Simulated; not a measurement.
Computed with DFT PBE+D3(BJ), scalar-relativistic, plane waves, PAW. All cells share a 420 eV cutoff and Γ-centred k meshes spaced at most about 0.3 Å⁻¹ (2π included). No spin polarisation.

Temperature and zero-point effects are left out.

Compare these two cells of AgBr, each relaxed at this level.

A.

Space group Fm-3m (No. 225). a = 5.731 Å, b = 5.731 Å, c = 5.731 Å, α = 90.00°, β = 90.00°, γ = 90.00°
| atom | site | symmetry | x | y | z |
| --- | --- | --- | --- | --- | --- |
| Ag | 4a | m-3m | 0.0000 | 0.0000 | 0.0000 |
| Br | 4b | m-3m | 0.5000 | 0.0000 | 0.0000 |

B.

Space group P6_3/mmc (No. 194). a = 4.194 Å, b = 4.194 Å, c = 6.231 Å, α = 90.00°, β = 90.00°, γ = 120.00°
```tsv
atom	site	symmetry	x	y	z
Ag	2a	-3m.	0.0000	0.0000	0.0000
Br	2d	-6m2	0.3333	0.6667	0.7500
```

Question: Which would you expect to be lower, and how large is the difference?

Answer: A is lower, by 7 meV/atom. A has the rock salt type, space group Fm-3m (No. 225), 23.5 Å³/atom and a gap of 0.67 eV on its mesh; B has the nickel arsenide type, space group P6_3/mmc (No. 194), 23.7 Å³/atom and a gap of 0.61 eV. In A, Ag is surrounded by 6 Br at 2.87 Å; Br has 6 Ag at 2.87 Å. In B, Ag has 6 Br at 2.88 Å and 2 Ag at 3.12 Å; Br is surrounded by 6 Ag at 2.88 Å. Origin: A, reached from a Materials Project cell, among other starts; B, invented, then shaken at random and relaxed again. Checks on B: phonons real on a 2×2×1 q mesh, imaginary between its points (to 31i cm⁻¹, which can come from the interpolation).

Kohn–Sham gaps at this level usually fall short of measured ones. Cells relaxed within their symmetry can be saddle points.
